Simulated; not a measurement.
This script drives the Python package of the program (0.2.0).

`run_eos.py`:
```python
"""Energy against volume for SnSb, with a fit."""

import warnings

import dft as az
import numpy as np

VECTORS = np.array([
    [0.0, 3.065, 3.065],
    [3.065, 0.0, 3.065],
    [3.065, 3.065, 0.0],
])
SITES = [
    ("Sn", (0.0, 0.0, 0.0)),
    ("Sb", (0.5, 0.5, 0.5)),
]


def on_lattice(cell):
    crystal = az.Crystal(lattice=az.Lattice.of(cell))
    for symbol, position in SITES:
        crystal = crystal.atom(symbol, position)
    return crystal

warnings.simplefilter("ignore", az.DeckWarning)

# uniform scaling of the cell
volumes, energies, pressures = [], [], []
for scale in np.linspace(0.92, 1.08, 7):
    cell = VECTORS * scale ** (1 / 3)
    job = (
        on_lattice(cell).calculation()
        .pseudopotentials("paw")
        .occupations("fermi_dirac", width=0.1)
        .functional("PBEsol")
        .basis(500)
        .kpoints(8, 8, 8)
        .stress()
    )
    rep = job.run(threads=1).report
    volumes.append(abs(np.linalg.det(cell)) / len(SITES))
    energies.append(rep["free_energy_ev"] / len(SITES))
    pressures.append(np.trace(rep["stress_gpa"]) / 3)
    print(f"V = {volumes[-1]:8.4f} A^3/atom  F = {energies[-1]:.5f} eV/atom  P = {pressures[-1]:8.3f} GPa")

# third-order Birch-Murnaghan: a cubic in V^(-2/3)
x = np.array(volumes) ** (-2 / 3)
poly = np.polynomial.Polynomial.fit(x, energies, 3).convert()
roots = poly.deriv().roots()
x0 = min((r.real for r in roots if abs(r.imag) < 1e-9 and poly.deriv(2)(r.real) > 0), key=lambda r: abs(r - x.mean()))
v0 = x0 ** -1.5
b0 = 4 / 9 * poly.deriv(2)(x0) * v0 ** (-7 / 3) * 160.21766
b1 = 4 + 2 / 3 * x0 * poly.deriv(3)(x0) / poly.deriv(2)(x0)
print(f"V0 = {v0:.4f} A^3/atom, B0 = {b0:.1f} GPa, dB/dP = {b1:.2f}")
```

It is started by `python run_eos.py`. Estimate its wall time and peak memory on 1 thread of Arm Neoverse V1, with other jobs on the host.

It took about 19 s, with a peak of 0.41 GiB, for 7 runs of the engine.

```console
$ python run_eos.py
V =  26.4898 A^3/atom  F = -6178.93790 eV/atom  P =    4.291 GPa
V =  27.2577 A^3/atom  F = -6178.95327 eV/atom  P =    2.183 GPa
V =  28.0255 A^3/atom  F = -6178.95933 eV/atom  P =    0.395 GPa
V =  28.7933 A^3/atom  F = -6178.95748 eV/atom  P =   -1.126 GPa
V =  29.5611 A^3/atom  F = -6178.94889 eV/atom  P =   -2.426 GPa
V =  30.3289 A^3/atom  F = -6178.93453 eV/atom  P =   -3.538 GPa
V =  31.0968 A^3/atom  F = -6178.91523 eV/atom  P =   -4.491 GPa
V0 = 28.2142 A^3/atom, B0 = 58.3 GPa, dB/dP = 4.83
```

A third-order Birch-Murnaghan fit through the 7 points has its minimum at 28.21 Å³ an atom, 2.0 % below the typed cell, with a bulk modulus of 58 GPa and dB/dP = 4.8. From that minimum the energy rises by 21.7 meV an atom on the compressed side and 44.3 meV on the expanded side.

What to keep in mind:
- Absolute energies stand on the zero of these potentials, so only differences at equal settings mean something.
- The mesh is modest for a metal, so energies can be off by several to tens of meV an atom and pressures by half a GPa or more; differences at equal mesh fare better.
- Pressure is positive in compression.
- The starting cell is as deposited in a crystallographic database; the results hold for this polymorph, which needn't be the stable one.
